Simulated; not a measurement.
The cell is ZrS₃ (P2_1/m) from a database structure; cell and atoms were relaxed with r2SCAN+rVV10. It is monoclinic, P2_1/m (No. 11); conventional cell a = 5.152 Å, b = 3.638 Å, c = 9.009 Å, β = 97.4°, 20.93 Å³ an atom. Zr has 8 S at 2.61–2.73 Å; S has 1 S at 2.07 Å and 2 Zr at 2.62 Å; S has 4 Zr at 2.61–2.73 Å; S has 1 S at 2.07 Å and 2 Zr at 2.61 Å.

```cif
data_structure
_symmetry_space_group_name_H-M 'P2_1/m'
_symmetry_Int_Tables_number 11
_cell_length_a 5.1519
_cell_length_b 3.6379
_cell_length_c 9.0094
_cell_angle_alpha 90.000
_cell_angle_beta 97.403
_cell_angle_gamma 90.000
_cell_volume 167.45
loop_
_atom_site_label
_atom_site_type_symbol
_atom_site_symmetry_multiplicity
_atom_site_Wyckoff_symbol
_atom_site_fract_x
_atom_site_fract_y
_atom_site_fract_z
_atom_site_occupancy
Zr1 Zr 2 e 0.28472 0.75000 0.65460 1
S1 S 2 e 0.87367 0.75000 0.16840 1
S2 S 2 e 0.23743 0.25000 0.44551 1
S3 S 2 e 0.52719 0.25000 0.82840 1
```

3 runs of the program on this cell differ in the functional (and in the settings that go with it). Levels are in eV from each run's valence top; v1 is the last filled band, c1 the first empty one.

Run A, mean stress -0.3 GPa (compression positive):

| point | v5 | v3 | v1 | c1 | c2 | c3 |
| --- | --- | --- | --- | --- | --- | --- |
| Γ | -0.50 | -0.37 | -0.03 | 2.05 | 2.56 | 4.36 |
| Z | -1.97 | -1.75 | -0.88 | 4.29 | 4.29 | 4.64 |
| D | -1.98 | -1.87 | -0.87 | 4.32 | 4.32 | 4.66 |

Run B, mean stress +0.9 GPa (compression positive):

| point | v5 | v3 | v1 | c1 | c2 | c3 |
| --- | --- | --- | --- | --- | --- | --- |
| Γ | -0.45 | -0.33 | -0.05 | 1.53 | 1.95 | 3.72 |
| Z | -1.79 | -1.60 | -0.78 | 3.67 | 3.67 | 3.87 |
| D | -1.80 | -1.71 | -0.76 | 3.70 | 3.70 | 3.89 |

Run C, mean stress -0.3 GPa (compression positive):

| point | v5 | v3 | v1 | c1 | c2 | c3 |
| --- | --- | --- | --- | --- | --- | --- |
| Γ | -0.51 | -0.38 | -0.02 | 2.77 | 3.27 | 5.08 |
| Z | -2.01 | -1.77 | -0.90 | 5.01 | 5.01 | 5.38 |
| D | -2.02 | -1.90 | -0.88 | 5.04 | 5.04 | 5.40 |

Problem. Match the runs to r2SCAN, HSE06, PBE0.

Solution. A is HSE06, B is r2SCAN, C is PBE0. In order of the gap: r2SCAN 1.46, HSE06 1.99, PBE0 2.71 eV.

Calculated for a static, non-magnetic cell.

Spin-orbit coupling is left out.

The stress of a hybrid is loosely converged in these runs.

The meshes of the hybrids are coarse, so their gaps aren't converged to the digits shown.

Run times: 6 timed runs behind this (inputs of 8 atoms) needed 13 s to 1.9 min of wall time each (median 56 s), on 4 threads of Arm Neoverse V1. For example: PBE band structure, 13 s; r2SCAN single point, 20 s; r2SCAN+rVV10 relaxation, 86 s; HSE06 single point, 1.9 min; PBE0 single point, 1.9 min. Launch command: `dft run input.yaml --threads 4 --pin off --max-ram 5529MiB --backend cpu --events-out ev --progress --plain --runs-dir out`. Each time covers all that its run computed. The hosts were shared, so the times are rough. The program was a development build.
